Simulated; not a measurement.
The system is ZnPt.

```
Pt Zn
1.0
     2.86400    0.00000    0.00000
     0.00000    2.86400    0.00000
     0.00000    0.00000    3.51000
Pt Zn
1 1
Cartesian
  0.0000 0.0000 0.0000
  1.4320 1.4320 1.7550
```

Base run:

```yaml
Program: an electronic-structure code
Functional: PBEsol
Potentials_or_basis: all-electron LAPW, scalar-relativistic
Cutoff: 277 eV
Density_cutoff: 1109 eV
Basis_error_allowed: 0.001 eV/atom
k_mesh: 9 × 9 × 8
Occupations: fermi-dirac, width 0.05 eV
Spin: no spin polarisation
```

Its results: pressure -5.8 GPa.

Task: The run is repeated on the same cell with these changes: functional from PBEsol to r2SCAN. What comes out?

Result: Pressure -3.2 GPa.

Not every run made on this cell is shown here.

Cost: of two timed runs behind this, the shorter needed 27 s of wall time and the longer 30 s, on one thread of AMD EPYC 7R13 (Zen 3) or AMD EPYC 7R43 (Zen 3). Shared hosts; development build.
